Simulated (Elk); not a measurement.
**PrZn: Fourier components of the all-electron density**

```
Pr Zn
1.0
     3.70290    0.00000    0.00000
     0.00000    3.70290    0.00000
     0.00000    0.00000    3.70290
Pr Zn
1 1
Direct
  0.00000 0.00000 0.00000
  0.50000 0.50000 0.50000
```

Atom numbers follow the list: Pr1, Zn2.

Structure from Materials Project entry mp-460 (possibly hypothetical), not relaxed further.

Semilocal functionals without a Hubbard term describe localised f shells poorly; where the shell is localised, the real material differs.

Runs of this kind can end on a higher state of the open shell or of the magnetic order, so this needn't be the ground state of the method.

Spin–orbit coupling is left out, though it moves levels of the heavy atoms by tenths of an eV or more.

All numbers below come from DFT, PBE, all-electron APW+lo, Dirac cores, scalar-relativistic bands (Elk 11.2.3 with local patches).

Settings: a Γ-centred 9×9×9 k mesh, Fermi–Dirac smearing of 0.0272 eV, R·Kmax = 8 on the mean sphere radius, lmax = 10, spin-polarised from start moments Pr1 up, ending with a cell moment of 2.79 μB; no run of a second program bears this one out, and levels, gaps and moments can depend on Elk's basis and start.

|F| is in electrons for the cell listed above (2 atoms), for atoms at rest (no thermal factor, no anomalous dispersion); h k l refer to that cell's reciprocal vectors, one member of each set of equal d and |F|.

Q: List the first reflections with d and |F|.

A: 
```tsv
h k l	count	d (Å)	sin θ/λ (1/Å)	F modulus (e)
1 0 0	6	3.7029	0.135	25.13
1 -1 0	12	2.6183	0.191	72.33
1 1 1	8	2.1379	0.234	22.32
0 0 2	6	1.8514	0.270	64.37
1 2 0	24	1.6560	0.302	20.45
1 -2 1	24	1.5117	0.331	58.89
0 2 -2	12	1.3092	0.382	54.70
0 3 0	6	1.2343	0.405	18.45
1 -2 2	24	1.2343	0.405	18.50
3 1 0	24	1.1710	0.427	51.25
1 -3 1	24	1.1165	0.448	17.89
2 -2 -2	8	1.0689	0.468	48.44
3 -2 0	24	1.0270	0.487	17.45
3 -1 -2	48	0.9896	0.505	46.05
0 4 0	6	0.9257	0.540	43.86
2 -2 -3	24	0.8981	0.557	16.60
4 -1 0	24	0.8981	0.557	16.56
1 1 4	24	0.8728	0.573	42.05
3 0 3	12	0.8728	0.573	42.15
1 3 -3	24	0.8495	0.589	16.28
```

Q: What is F(000)?

A: The number of electrons in the cell, 89.

Run time: the Elk run behind this (2 atoms in its input) took 4.1 min on one thread (processor not recorded).
